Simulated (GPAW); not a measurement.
# GaP (F-43m) in GPAW: a series of runs

The runs below take GaP through relaxation of cell and atoms, with PBEsol.

Program: GPAW 26.7.0. These are calculated values, not measurements. Logs are shortened: lines on timing, memory, paths and dates and some standing lists are left out, and cuts for length are marked. The log counts tension as positive stress, the text compression.

### 1 The crystal as given

It takes space group F-43m (No. 216, cubic). Conventional cell: a = 5.451 Å, b = 5.451 Å, c = 5.451 Å, α = 90.00°, β = 90.00°, γ = 90.00°. Around Ga (site symmetry -43m) lie 4 P at 2.36 Å. P (site symmetry -43m) has 4 Ga at 2.36 Å as nearest neighbours.

### 2 Relaxation of cell and atoms, PBEsol, target pressure 10 GPa, at which the enthalpy is minimised

File run.py:

```python
from ase import Atoms
from ase.filters import FrechetCellFilter
from ase.io import write
from ase.optimize import BFGS
from ase.units import GPa
from gpaw import GPAW, PW, setup_paths

setup_paths.insert(0, '.')

atoms = Atoms(['Ga', 'P'],
              cell=[[0.0, 2.72525, 2.72525],
                    [2.72525, 0.0, 2.72525],
                    [2.72525, 2.72525, 0.0]],
              scaled_positions=[[0.0, 0.0, 0.0],
                                [0.75, 0.75, 0.75]],
              pbc=True)

calc = GPAW(mode=PW(600),
            xc='PBEsol',
            kpts={'size': (8, 8, 8), 'gamma': True},
            occupations={'name': 'fermi-dirac', 'width': 0.05},
            nbands=11,
            convergence={'density': 1e-05, 'forces': 0.0001},
            maxiter=150,
            txt='gpaw.txt')
atoms.calc = calc
opt = BFGS(FrechetCellFilter(atoms, scalar_pressure=10 * GPa), trajectory='relax.traj', logfile='-')
done = opt.run(fmax=0.02, steps=60)
calc.write('gs.gpw')
write('result.traj', atoms)
print('Converged:', done)
print('Cell:', atoms.cell.cellpar().round(4))
print('Volume:', round(atoms.get_volume(), 4))
print(atoms.get_scaled_positions().round(5))
```

Potentials or basis: PAW data sets generated in the run's folder for this functional, pw.

Command:

```
$ gpaw-setup -f PBEsol Ga P
$ OMP_NUM_THREADS=1 python run.py
```

gpaw.txt:

```text
__  _  _
 | _ |_)|_||  |
 |__||  | ||/\| - 26.7.0

Input parameters:
  mode=PW(ecut=600.0),
  convergence={'density': 1e-05, 'forces': 0.0001},
  kpts=MonkhorstPack(size=(8, 8, 8), gamma=True),
  maxiter=150,
  nbands=11,
  occupations=Occupations(name='fermi-dirac', width=0.05),
  xc=XC(name='PBEsol')

Diagonalizing LCAO Hamiltonian
Converting LCAO to pw mode

                    P

       Ga

Atoms  # Å, Bohr magnetons
|   | symbol |        x |        y |        z |    initial magnetic moments |
|---|--------|----------|----------|----------|-----------------------------|
| 0 |     Ga | 0.000000 | 0.000000 | 0.000000 | ( 0.0000,  0.0000,  0.0000) |
| 1 |      P | 4.087875 | 4.087875 | 4.087875 | ( 0.0000,  0.0000,  0.0000) |

Unit cell  # Å
| periodic |        x |        y |        z |  lengths |    angles |
|----------|----------|----------|----------|----------|-----------|
|      yes | 0.000000 | 2.725250 | 2.725250 | 3.854086 | 60.000000 |
|      yes | 2.725250 | 0.000000 | 2.725250 | 3.854086 | 60.000000 |
|      yes | 2.725250 | 2.725250 | 0.000000 | 3.854086 | 60.000000 |

Number of symmetries: 24
Symmetry operations  # r_c * U_cc + t_c -> r_c
|    | kind |            matrix            |
|----|------|------------------------------|
|  0 |  E   |  1, 0, 0,  0, 1, 0,  0, 0, 1 |
|  1 |  σ   |  1, 0, 0,  0, 0, 1,  0, 1, 0 |
|  2 |  σ   |  1, 0,-1,  0, 1,-1,  0, 0,-1 |
|  3 |  C3  |  1, 0,-1,  0, 0,-1,  0, 1,-1 |
|  4 |  C3  |  1,-1, 0,  0,-1, 1,  0,-1, 0 |
|  5 |  σ   |  1,-1, 0,  0,-1, 0,  0,-1, 1 |
|  6 |  σ   |  0, 1, 0,  1, 0, 0,  0, 0, 1 |
|  7 |  C3  |  0, 1, 0,  0, 0, 1,  1, 0, 0 |
|  8 |  C2  |  0, 1,-1,  1, 0,-1,  0, 0,-1 |
|  9 |  S4  |  0, 1,-1,  0, 0,-1,  1, 0,-1 |
| 10 |  C3  |  0, 0, 1,  1, 0, 0,  0, 1, 0 |
| 11 |  σ   |  0, 0, 1,  0, 1, 0,  1, 0, 0 |
| 12 |  S4  |  0, 0,-1,  1, 0,-1,  0, 1,-1 |
| 13 |  C3  |  0, 0,-1,  0, 1,-1,  1, 0,-1 |
| 14 |  S4  |  0,-1, 1,  1,-1, 0,  0,-1, 0 |
| 15 |  C2  |  0,-1, 1,  0,-1, 0,  1,-1, 0 |
| 16 |  C3  |  0,-1, 0,  1,-1, 0,  0,-1, 1 |
| 17 |  S4  |  0,-1, 0,  0,-1, 1,  1,-1, 0 |
| 18 |  S4  | -1, 1, 0, -1, 0, 1, -1, 0, 0 |
| 19 |  C3  | -1, 1, 0, -1, 0, 0, -1, 0, 1 |
| 20 |  C3  | -1, 0, 1, -1, 1, 0, -1, 0, 0 |
| 21 |  S4  | -1, 0, 1, -1, 0, 0, -1, 1, 0 |
[... 182 lines left out ...]
Gap: 1.527 eV
Transition (v -> c):
  (s=0, k=0, n=3, [0.00, 0.00, 0.00]) -> (s=0, k=24, n=4, [0.50, 0.50, 0.00])
Direct/indirect transitions are different
Direct gap: 1.813 eV
Transition at: (s=0, k=0, n=3, [0.00, 0.00, 0.00])

Stress tensor  # eV/Ang^3
|         x |         y |         z |
|-----------|-----------|-----------|
| -0.009639 |  0.000000 |  0.000000 |
|  0.000000 | -0.009639 |  0.000000 |
|  0.000000 |  0.000000 | -0.009639 |

Forces  # eV/Ang
|        x |        y |        z |
|----------|----------|----------|
|  0.00000 |  0.00000 |  0.00000 |  # Ga   0
| -0.00000 | -0.00000 | -0.00000 |  # P    1

Interpolating wave functions to new cell

                    P

       Ga

Atoms  # Å, Bohr magnetons
|   | symbol |         x |        y |        z |    initial magnetic moments |
|---|--------|-----------|----------|----------|-----------------------------|
| 0 |     Ga | -0.000000 | 0.000000 | 0.000000 | ( 0.0000,  0.0000,  0.0000) |
| 1 |      P |  4.056803 | 4.056803 | 4.056803 | ( 0.0000,  0.0000,  0.0000) |

Unit cell  # Å
| periodic |         x |         y |         z |  lengths |    angles |
|----------|-----------|-----------|-----------|----------|-----------|
|      yes | -0.000000 |  2.704535 |  2.704535 | 3.824791 | 60.000000 |
|      yes |  2.704535 | -0.000000 |  2.704535 | 3.824791 | 60.000000 |
|      yes |  2.704535 |  2.704535 | -0.000000 | 3.824791 | 60.000000 |

Number of symmetries: 24
Symmetry operations  # r_c * U_cc + t_c -> r_c
|    | kind |            matrix            |
|----|------|------------------------------|
|  0 |  E   |  1, 0, 0,  0, 1, 0,  0, 0, 1 |
|  1 |  σ   |  1, 0, 0,  0, 0, 1,  0, 1, 0 |
|  2 |  σ   |  1, 0,-1,  0, 1,-1,  0, 0,-1 |
|  3 |  C3  |  1, 0,-1,  0, 0,-1,  0, 1,-1 |
|  4 |  C3  |  1,-1, 0,  0,-1, 1,  0,-1, 0 |
|  5 |  σ   |  1,-1, 0,  0,-1, 0,  0,-1, 1 |
|  6 |  σ   |  0, 1, 0,  1, 0, 0,  0, 0, 1 |
|  7 |  C3  |  0, 1, 0,  0, 0, 1,  1, 0, 0 |
|  8 |  C2  |  0, 1,-1,  1, 0,-1,  0, 0,-1 |
|  9 |  S4  |  0, 1,-1,  0, 0,-1,  1, 0,-1 |
| 10 |  C3  |  0, 0, 1,  1, 0, 0,  0, 1, 0 |
| 11 |  σ   |  0, 0, 1,  0, 1, 0,  1, 0, 0 |
| 12 |  S4  |  0, 0,-1,  1, 0,-1,  0, 1,-1 |
| 13 |  C3  |  0, 0,-1,  0, 1,-1,  1, 0,-1 |
| 14 |  S4  |  0,-1, 1,  1,-1, 0,  0,-1, 0 |
| 15 |  C2  |  0,-1, 1,  0,-1, 0,  1,-1, 0 |
| 16 |  C3  |  0,-1, 0,  1,-1, 0,  0,-1, 1 |
| 17 |  S4  |  0,-1, 0,  0,-1, 1,  1,-1, 0 |
| 18 |  S4  | -1, 1, 0, -1, 0, 1, -1, 0, 0 |
| 19 |  C3  | -1, 1, 0, -1, 0, 0, -1, 0, 1 |
| 20 |  C3  | -1, 0, 1, -1, 1, 0, -1, 0, 0 |
| 21 |  S4  | -1, 0, 1, -1, 0, 0, -1, 1, 0 |
[... 181 lines left out ...]
Gap: 1.479 eV
Transition (v -> c):
  (s=0, k=0, n=3, [0.00, 0.00, 0.00]) -> (s=0, k=24, n=4, [0.50, 0.50, 0.00])
Direct/indirect transitions are different
Direct gap: 2.005 eV
Transition at: (s=0, k=0, n=3, [0.00, 0.00, 0.00])

Stress tensor  # eV/Ang^3
|         x |         y |         z |
|-----------|-----------|-----------|
| -0.023817 | -0.000000 |  0.000000 |
| -0.000000 | -0.023817 |  0.000000 |
|  0.000000 |  0.000000 | -0.023817 |

Forces  # eV/Ang
|        x |        y |       z |
|----------|----------|---------|
| -0.00000 | -0.00000 | 0.00000 |  # Ga   0
|  0.00000 | -0.00000 | 0.00000 |  # P    1

Interpolating wave functions to new cell

                    P

       Ga

Atoms  # Å, Bohr magnetons
|   | symbol |         x |         y |        z |    initial magnetic moments |
|---|--------|-----------|-----------|----------|-----------------------------|
| 0 |     Ga | -0.000000 | -0.000000 | 0.000000 | ( 0.0000,  0.0000,  0.0000) |
| 1 |      P |  3.979960 |  3.979960 | 3.979960 | ( 0.0000,  0.0000,  0.0000) |

Unit cell  # Å
| periodic |         x |         y |         z |  lengths |    angles |
|----------|-----------|-----------|-----------|----------|-----------|
|      yes | -0.000000 |  2.653307 |  2.653307 | 3.752342 | 60.000000 |
|      yes |  2.653307 | -0.000000 |  2.653307 | 3.752342 | 60.000000 |
|      yes |  2.653307 |  2.653307 | -0.000000 | 3.752342 | 60.000000 |

Number of symmetries: 24
Symmetry operations  # r_c * U_cc + t_c -> r_c
|    | kind |            matrix            |
|----|------|------------------------------|
|  0 |  E   |  1, 0, 0,  0, 1, 0,  0, 0, 1 |
|  1 |  σ   |  1, 0, 0,  0, 0, 1,  0, 1, 0 |
|  2 |  σ   |  1, 0,-1,  0, 1,-1,  0, 0,-1 |
|  3 |  C3  |  1, 0,-1,  0, 0,-1,  0, 1,-1 |
|  4 |  C3  |  1,-1, 0,  0,-1, 1,  0,-1, 0 |
|  5 |  σ   |  1,-1, 0,  0,-1, 0,  0,-1, 1 |
|  6 |  σ   |  0, 1, 0,  1, 0, 0,  0, 0, 1 |
|  7 |  C3  |  0, 1, 0,  0, 0, 1,  1, 0, 0 |
|  8 |  C2  |  0, 1,-1,  1, 0,-1,  0, 0,-1 |
|  9 |  S4  |  0, 1,-1,  0, 0,-1,  1, 0,-1 |
| 10 |  C3  |  0, 0, 1,  1, 0, 0,  0, 1, 0 |
| 11 |  σ   |  0, 0, 1,  0, 1, 0,  1, 0, 0 |
| 12 |  S4  |  0, 0,-1,  1, 0,-1,  0, 1,-1 |
| 13 |  C3  |  0, 0,-1,  0, 1,-1,  1, 0,-1 |
| 14 |  S4  |  0,-1, 1,  1,-1, 0,  0,-1, 0 |
| 15 |  C2  |  0,-1, 1,  0,-1, 0,  1,-1, 0 |
| 16 |  C3  |  0,-1, 0,  1,-1, 0,  0,-1, 1 |
| 17 |  S4  |  0,-1, 0,  0,-1, 1,  1,-1, 0 |
| 18 |  S4  | -1, 1, 0, -1, 0, 1, -1, 0, 0 |
| 19 |  C3  | -1, 1, 0, -1, 0, 0, -1, 0, 1 |
| 20 |  C3  | -1, 0, 1, -1, 1, 0, -1, 0, 0 |
| 21 |  S4  | -1, 0, 1, -1, 0, 0, -1, 1, 0 |
[... 182 lines left out ...]
Gap: 1.349 eV
Transition (v -> c):
  (s=0, k=0, n=3, [0.00, 0.00, 0.00]) -> (s=0, k=24, n=4, [0.50, 0.50, 0.00])
Direct/indirect transitions are different
Direct gap: 2.492 eV
Transition at: (s=0, k=0, n=3, [0.00, 0.00, 0.00])

Stress tensor  # eV/Ang^3
|         x |         y |         z |
|-----------|-----------|-----------|
| -0.066099 | -0.000000 | -0.000000 |
| -0.000000 | -0.066099 | -0.000000 |
| -0.000000 | -0.000000 | -0.066099 |

Forces  # eV/Ang
|        x |        y |        z |
|----------|----------|----------|
| -0.00000 |  0.00000 |  0.00000 |  # Ga   0
|  0.00000 | -0.00000 | -0.00000 |  # P    1

Interpolating wave functions to new cell

                    P

       Ga

Atoms  # Å, Bohr magnetons
|   | symbol |         x |         y |        z |    initial magnetic moments |
|---|--------|-----------|-----------|----------|-----------------------------|
| 0 |     Ga | -0.000000 | -0.000000 | 0.000000 | ( 0.0000,  0.0000,  0.0000) |
| 1 |      P |  3.986258 |  3.986258 | 3.986258 | ( 0.0000,  0.0000,  0.0000) |

Unit cell  # Å
| periodic |         x |         y |        z |  lengths |    angles |
|----------|-----------|-----------|----------|----------|-----------|
|      yes | -0.000000 |  2.657505 | 2.657505 | 3.758280 | 60.000000 |
|      yes |  2.657505 | -0.000000 | 2.657505 | 3.758280 | 60.000000 |
|      yes |  2.657505 |  2.657505 | 0.000000 | 3.758280 | 60.000000 |

Number of symmetries: 24
Symmetry operations  # r_c * U_cc + t_c -> r_c
|    | kind |            matrix            |
|----|------|------------------------------|
|  0 |  E   |  1, 0, 0,  0, 1, 0,  0, 0, 1 |
|  1 |  σ   |  1, 0, 0,  0, 0, 1,  0, 1, 0 |
|  2 |  σ   |  1, 0,-1,  0, 1,-1,  0, 0,-1 |
|  3 |  C3  |  1, 0,-1,  0, 0,-1,  0, 1,-1 |
|  4 |  C3  |  1,-1, 0,  0,-1, 1,  0,-1, 0 |
|  5 |  σ   |  1,-1, 0,  0,-1, 0,  0,-1, 1 |
|  6 |  σ   |  0, 1, 0,  1, 0, 0,  0, 0, 1 |
|  7 |  C3  |  0, 1, 0,  0, 0, 1,  1, 0, 0 |
|  8 |  C2  |  0, 1,-1,  1, 0,-1,  0, 0,-1 |
|  9 |  S4  |  0, 1,-1,  0, 0,-1,  1, 0,-1 |
| 10 |  C3  |  0, 0, 1,  1, 0, 0,  0, 1, 0 |
| 11 |  σ   |  0, 0, 1,  0, 1, 0,  1, 0, 0 |
| 12 |  S4  |  0, 0,-1,  1, 0,-1,  0, 1,-1 |
| 13 |  C3  |  0, 0,-1,  0, 1,-1,  1, 0,-1 |
| 14 |  S4  |  0,-1, 1,  1,-1, 0,  0,-1, 0 |
| 15 |  C2  |  0,-1, 1,  0,-1, 0,  1,-1, 0 |
| 16 |  C3  |  0,-1, 0,  1,-1, 0,  0,-1, 1 |
| 17 |  S4  |  0,-1, 0,  0,-1, 1,  1,-1, 0 |
| 18 |  S4  | -1, 1, 0, -1, 0, 1, -1, 0, 0 |
| 19 |  C3  | -1, 1, 0, -1, 0, 0, -1, 0, 1 |
| 20 |  C3  | -1, 0, 1, -1, 1, 0, -1, 0, 0 |
| 21 |  S4  | -1, 0, 1, -1, 0, 0, -1, 1, 0 |
[... 180 lines left out ...]
Gap: 1.360 eV
Transition (v -> c):
  (s=0, k=0, n=3, [0.00, 0.00, 0.00]) -> (s=0, k=24, n=4, [0.50, 0.50, 0.00])
Direct/indirect transitions are different
Direct gap: 2.451 eV
Transition at: (s=0, k=0, n=3, [0.00, 0.00, 0.00])

Stress tensor  # eV/Ang^3
|         x |         y |         z |
|-----------|-----------|-----------|
| -0.062210 |  0.000000 |  0.000000 |
|  0.000000 | -0.062210 | -0.000000 |
|  0.000000 | -0.000000 | -0.062210 |

Forces  # eV/Ang
|        x |       y |        z |
|----------|---------|----------|
| -0.00000 | 0.00000 | -0.00000 |  # Ga   0
|  0.00000 | 0.00000 | -0.00000 |  # P    1

# Writing to gs.gpw (mode='')
```

Wall time 40 s (1 thread of Arm Neoverse V1, shared host); peak memory 0.18 GiB.

Results:

```
Free energy                                            : -9.7234 eV
Relaxed volume                                         : 18.77 Å³/atom
Relaxed cell                                           : a = 3.758 Å, b = 3.758 Å, c = 3.758 Å, α = 60.00°, β = 60.00°, γ = 60.00°
Space group after relaxing (to 0.05 Å)                 : F-43m (No. 216)
Energy change on relaxing (the enthalpy is what falls) : +50.5 meV/atom
Ionic steps                                            : 4
Pressure after relaxing                                : 10.0 GPa
Band gap on the k mesh                                 : 1.36 eV, indirect (least direct gap 2.45 eV)
```

Step by step:
```tsv
step	energy change (eV)	largest force (eV/Å)	pressure (GPa)	volume (Å³)
1	0.0000	0.0000	1.54	40.48
2	0.0153	0.0000	3.82	39.56
3	0.1124	0.0000	10.59	37.36
4	0.1010	0.0000	9.97	37.54
```

Final structure:
```cif
data_structure
_symmetry_space_group_name_H-M 'P 1'
_symmetry_Int_Tables_number 1
_cell_length_a 3.7583
_cell_length_b 3.7583
_cell_length_c 3.7583
_cell_angle_alpha 60.000
_cell_angle_beta 60.000
_cell_angle_gamma 60.000
_cell_volume 37.54
loop_
_atom_site_label
_atom_site_type_symbol
_atom_site_fract_x
_atom_site_fract_y
_atom_site_fract_z
_atom_site_occupancy
Ga1 Ga 0.00000 0.00000 0.00000 1
P1 P 0.75000 0.75000 0.75000 1
```

Caveat: the data sets keep Ga 3d, Li 1s and Be 1s frozen, and some such compounds lay over 1.5 % in volume off other programs; the real-space grid changes only in steps as the cell moves.

### 3 Relaxation of cell and atoms, PBEsol, target pressure 20 GPa, at which the enthalpy is minimised

Edit run.py of step 2 so:

```diff
@@ -26,3 +26,3 @@
 atoms.calc = calc
-opt = BFGS(FrechetCellFilter(atoms, scalar_pressure=10 * GPa), trajectory='relax.traj', logfile='-')
+opt = BFGS(FrechetCellFilter(atoms, scalar_pressure=20 * GPa), trajectory='relax.traj', logfile='-')
 done = opt.run(fmax=0.02, steps=60)
```

Potentials or basis: PAW data sets generated in the run's folder for this functional, pw.

Command:

```
$ gpaw-setup -f PBEsol Ga P
$ OMP_NUM_THREADS=1 python run.py
```

Wall time 47 s (1 thread of Arm Neoverse V1, shared host); peak memory 0.18 GiB.

Results (log left out):

```yaml
Free_energy: -9.4989 eV
Relaxed_volume: 17.55 Å³/atom
Relaxed_cell: a = 3.675 Å, b = 3.675 Å, c = 3.675 Å, α = 60.00°, β = 60.00°, γ = 60.00°
Space_group_after_relaxing_to_0.05_Å: F-43m (No. 216)
Energy_change_on_relaxing_the_enthalpy_is_what_falls: +162.7 meV/atom
Ionic_steps: 5
Pressure_after_relaxing: 20.0 GPa
Band_gap_on_the_k_mesh: 1.19 eV, indirect (least direct gap 3.03 eV)
```

The path:
```tsv
step	energy change (eV)	largest force (eV/Å)	pressure (GPa)	volume (Å³)
1	0.0000	0.0000	1.54	40.48
2	0.0502	0.0000	6.81	38.51
3	0.3865	0.0000	22.30	34.63
4	0.3206	0.0000	19.81	35.13
5	0.3255	0.0000	20.00	35.09
```

Final structure:
```yaml
crystal:
  lattice:
    - [0.00000, 2.59857, 2.59857]
    - [2.59857, 0.00000, 2.59857]
    - [2.59857, 2.59857, 0.00000]
  atoms:
    - { symbol: Ga, position: [0.00000, 0.00000, 0.00000] }
    - { symbol: P, position: [0.75000, 0.75000, 0.75000] }
```

Levels at points of the mesh, in eV from the valence-band top:
```csv
k point,band 2,band 3,band 4,band 5,band 6,band 7
"(0.00, 0.00, 0.00)",0.00,0.00,0.00,3.03,3.80,3.80
"(0.50, 0.50, 0.00)",-7.51,-3.24,-3.24,1.19,1.55,11.65
"(0.50, 0.50, 0.50)",-7.56,-1.35,-1.35,2.09,4.61,4.61
```

Caveat: the data sets keep Ga 3d, Li 1s and Be 1s frozen, and some such compounds lay over 1.5 % in volume off other programs; the real-space grid changes only in steps as the cell moves.

(Part 1 of 2 ends here.)
